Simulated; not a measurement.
# Debugging a calculation of Hf$_{2}$N

Intended: Hf$_{2}$N, PBEsol, plane waves and PAW. The input:

```yaml
crystal:
  lattice:
    - [5.31312402, 0.0, 0.0]
    - [0.0, 5.31312402, 0.0]
    - [0.0, 0.0, 3.24209839]
  atoms:
    - { symbol: Hf, position: [0.29553637, 0.29553637, 0.0] }
    - { symbol: Hf, position: [0.70446363, 0.70446363, 0.0] }
    - { symbol: Hf, position: [0.79553637, 0.20446363, 0.5] }
    - { symbol: Hf, position: [0.20446363, 0.79553637, 0.5] }
    - { symbol: "N", position: [0.0, 0.0, 0.0] }
    - { symbol: "N", position: [0.5, 0.5, 0.5] }
basis:
  ecutwfc: 420
kpoints:
  mp_grid: { grid: [1, 1, 1] }
hamiltonian:
  xc: pbesol
scf:
  occupations: { method: gaussian, width: 0.1 }
output:
  forces: true
  stress: true
  eigenvalues: true
```

Command:

```bash
dft run input.yaml --threads 1 --pin off --max-ram 2560MiB --backend cpu --events-out ev --progress --plain --runs-dir out
```

From the log (HF is the Harris–Foulkes energy, dr2 the density residual in eV):

```text
Pseudopotential: Hf, paw, valence charge 26, recommended cutoff 420 eV (normal)
Pseudopotential: N, paw, valence charge 5, recommended cutoff 420 eV (normal)
Crystal: 6 atoms, lattice volume = 91.522 Å³
Basis set: ecut = 420 eV, 1811 PW (Γ), exchange–correlation on 72×72×48 points (8 copies of the dense FFT grid, shifted against one another)
Bands: 69, of which v1, the nominal top of the filled ones, is band 57 counted from 1 (56 counted from 0)
Symmetry: 16 space group operations
Space group: P42/mnm (ITA 136), of the structure as read, at distance tolerance 4.5e-5 Å
k-points: 1
PAW frozen core: Hf, regenerated for the run's functional, and the local potential with it (the file was generated under x = pbe(κ = 0.804, μ = 0.2195), c = pbe(β = 0.0667))
PAW frozen core: N, regenerated for the run's functional, and the local potential with it (the file was generated under x = pbe(κ = 0.804, μ = 0.2195), c = pbe(β = 0.0667))
Initial density: superposition of atomic densities, corrected by the library's trained network
SCF iter   1: HF=-63152.909191 eV  Δρ=3.93e-2  dr2=8.10e-1
SCF iter   2: HF=-63152.807260 eV  Δρ=2.19e-2  dr2=2.66e-1
SCF iter   3: HF=-63152.759173 eV  Δρ=4.33e-3  dr2=1.94e-2
SCF iter   4: HF=-63152.755759 eV  Δρ=1.74e-3  dr2=3.13e-3
   ...
automatic band count: iteration 5 solves 66 bands in place of 69: the levels show a gap, and the empty bands left out lie too high to hold charge; the band table lists the bands solved (type scf.n_extra_bands for more)
SCF iter   7: HF=-63152.754948 eV  Δρ=1.10e-4  dr2=1.32e-5
SCF iter   8: HF=-63152.754946 eV  Δρ=2.44e-5  dr2=4.79e-7
SCF iter   9: F=-63152.754946 eV  HF=-63152.754946 eV  Δρ=7.30e-6  dr2=5.85e-8
SCF 1 converged in 9 iterations: F = -63152.754946 eV  dr2 = 5.85e-8
SCF converged after 9 iterations
Free energy (F): -63152.754946 eV
E sigma→0 (E₀):  -63152.680790 eV
Entropy (-TS):   -0.148312 eV (-24.719 meV/atom)
Fermi energy:    22.046917 eV
--- Forces (eV/Å), atoms counted from 1 ---
  atom   1  Hf    -0.54383009    -0.54383009     0.00000000
  atom   2  Hf     0.54383009     0.54383009    -0.00000000
  atom   3  Hf    -0.54383009     0.54383009     0.00000000
  atom   4  Hf     0.54383009    -0.54383009    -0.00000000
  atom   5  N      0.00000000     0.00000000     0.00000000
  atom   6  N      0.00000000     0.00000000     0.00000000
--- Stress (GPa, compression-positive) ---
        6.596288       0.000000      -0.000000
        0.000000       6.596288      -0.000000
       -0.000000      -0.000000      12.566657
  P = ⅓ Tr σ = 8.5864 GPa (85.864 kbar)
```

Problem. The run converged, but its numbers aren't those of the intended crystal and state. Why?

Solution. The fault is one k-point for a metal. One point can't sample a Fermi surface. The cure is a converged mesh.

The change to the input:

```diff
 kpoints:
-  mp_grid: { grid: [1, 1, 1] }
+  mp_grid: { grid: [8, 8, 12] }
```

Result of the mended run: no gap, a pressure of -2.27 GPa. The faulty run's energy lay 734 meV per atom higher.

The mended run took 48 s on 1 thread of Arm Neoverse V1, with other jobs on the host, peak memory 0.68 GiB.